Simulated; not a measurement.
Input and command of a calculation (plane waves; scalar-relativistic PAW potentials unless the input names others):

```yaml
crystal:
  lattice:
    - [3.9091509408, 0.0, 0.0]
    - [-1.9545754704, 3.3854240219, 0.0]
    - [0.0, 0.0, 4.8687822596]
  atoms:
    - { symbol: Co, position: [0.6666666667, 0.3333333333, 0.25] }
    - { symbol: Co, position: [0.0, 0.0, 0.5] }
    - { symbol: Co, position: [0.0, 0.0, 0.0] }
    - { symbol: Co, position: [0.3333333333, 0.6666666667, 0.75] }
    - { symbol: Ge, position: [0.3333333333, 0.6666666667, 0.25] }
    - { symbol: Ge, position: [0.6666666667, 0.3333333333, 0.75] }
basis:
  ecutwfc: 420
kpoints:
  mp_grid: { grid: [12, 12, 8] }
hamiltonian:
  xc: pbesol
scf:
  occupations: { method: methfessel_paxton, width: 5.0 }
  max_iter: 80
output:
  forces: true
  eigenvalues: true
  stress: true
```

```bash
dft run input.yaml --threads 1 --pin off --max-ram 2560MiB --backend cpu --events-out ev --progress --plain --runs-dir out
```

Abridged log:
```
Basis set: ecut = 420 eV, 1277 PW (Γ), exchange–correlation on 54×54×72 points (8 copies of the dense FFT grid, shifted against one another)
Bands: 90, of which v1, the nominal top of the filled ones, is band 48 counted from 1 (47 counted from 0)
Symmetry: 24 space group operations
k-points: 95 of 1152
SCF iter   1: F=—  HF=-28883.145955 eV  |F-HF|=—  |Δ(HF+E_count)|=         —  Δρ=5.09e-2  dr2=1.16e0  ethr=1.77e-3  ⟨swp⟩=9.5  Hψ=39615  notcnv=0
SCF iter   2: F=—  HF=-28882.981808 eV  |F-HF|=—  |Δ(HF+E_count)|=   1.64e-1  S|Δr|=    0.00e0  Δρ=2.27e-2  dr2=3.08e-1  ethr=1.21e-3  ⟨swp⟩=1.0  Hψ=9880  notcnv=0
SCF iter   3: F=—  HF=-28882.915829 eV  |F-HF|=—  |Δ(HF+E_count)|=   6.60e-2  S|Δr|=    0.00e0  Δρ=5.59e-3  dr2=3.23e-2  ethr=3.20e-4  ⟨swp⟩=1.0  Hψ=8263  notcnv=0
SCF iter   4: F=—  HF=-28882.910205 eV  |F-HF|=—  |Δ(HF+E_count)|=   5.62e-3  S|Δr|=    0.00e0  Δρ=1.77e-3  dr2=1.68e-3  ethr=3.36e-5  ⟨swp⟩=1.0  Hψ=8263  notcnv=0
SCF iter   5: F=—  HF=-28882.909749 eV  |F-HF|=—  |Δ(HF+E_count)|=   4.55e-4  S|Δr|=    0.00e0  Δρ=5.44e-4  dr2=1.43e-4  ethr=1.75e-6  ⟨swp⟩=2.4  Hψ=13374  notcnv=0
SCF iter   6: F=—  HF=-28882.909687 eV  |F-HF|=—  |Δ(HF+E_count)|=   6.29e-5  S|Δr|=    0.00e0  Δρ=1.94e-4  dr2=8.23e-6  ethr=1.48e-7  ⟨swp⟩=2.0  Hψ=11491  notcnv=0
SCF iter   7: F=—  HF=-28882.909650 eV  |F-HF|=—  |Δ(HF+E_count)|=   3.67e-5  S|Δr|=    0.00e0  Δρ=8.64e-5  dr2=3.65e-6  ethr=8.57e-9  ⟨swp⟩=2.0  Hψ=13149  notcnv=0
SCF iter   8: F=—  HF=-28882.909649 eV  |F-HF|=—  |Δ(HF+E_count)|=   3.98e-7  S|Δr|=    0.00e0  Δρ=2.25e-5  dr2=1.40e-7  ethr=3.80e-9  ⟨swp⟩=2.9  Hψ=15278  notcnv=0
SCF iter   9: F=-28882.909649 eV  HF=-28882.909649 eV  |F-HF|=3.06e-9  |Δ(HF+E_count)|=   4.09e-8  S|Δr|=    0.00e0  Δρ=5.58e-6  dr2=1.33e-8  ethr=1.04e-10  ⟨swp⟩=8.8  Hψ=29633  notcnv=0
SCF 1 converged in 9 iterations: F = -28882.909649 eV  dr2 = 1.33e-8
SCF converged after 9 iterations
Stability not checked: this state was not tested for a lower state beside it, because cold or Methfessel-Paxton smearing, or corrected tetrahedra, fill the levels in a way that the test cannot read (fill_not_monotonic; see scf.lower_state_search)
Free energy (F): -28882.909649 eV
Harris-Foulkes:  -28882.909649 eV  (|F-HF|=3.06e-9)
Internal energy: -28875.459193 eV  (E = F + TS)
E sigma→0 (E₀):  -28881.047035 eV
Entropy (-TS):   -7.450456 eV (-1241.743 meV/atom)
Fermi energy:    20.383163 eV
--- Forces (eV/Å), atoms counted from 1 ---
  atom   1  Co     0.00000000     0.00000000     0.00000000
  atom   2  Co     0.00000000     0.00000000     0.00000000
  atom   3  Co     0.00000000     0.00000000     0.00000000
  atom   4  Co     0.00000000     0.00000000     0.00000000
  atom   5  Ge     0.00000000     0.00000000     0.00000000
  atom   6  Ge     0.00000000     0.00000000     0.00000000
--- Stress (GPa, compression-positive) ---
       31.255566       0.000000       0.000000
        0.000000      31.255566       0.000000
        0.000000       0.000000      24.626067
  P = ⅓ Tr σ = 29.0457 GPa (290.457 kbar)
```

Task: Find the fault.

Result: The fault is a smearing of electronvolts (scf.occupations: {"method": "gaussian", "width": 0.1} → {"method": "methfessel_paxton", "width": 5.0}, the first being the value of the sound run). Setting it back cures it. The run converged all the same, with an energy at zero smearing 200 meV/atom below the reference's, pressure 29.05 GPa, largest force 0.000 eV/Å, no gap on the mesh, so convergence alone doesn't show that an input is right. A reference run on usual settings, whose relaxation ended at this geometry, converged, and the end of its own relaxation has pressure 8.01 GPa, largest force 0.000 eV/Å, no gap on the mesh (its cell was held, or driven to that pressure on purpose).

Time: 36 s on 1 thread of Arm Neoverse V1, with other jobs on the host, peak memory 0.66 GiB.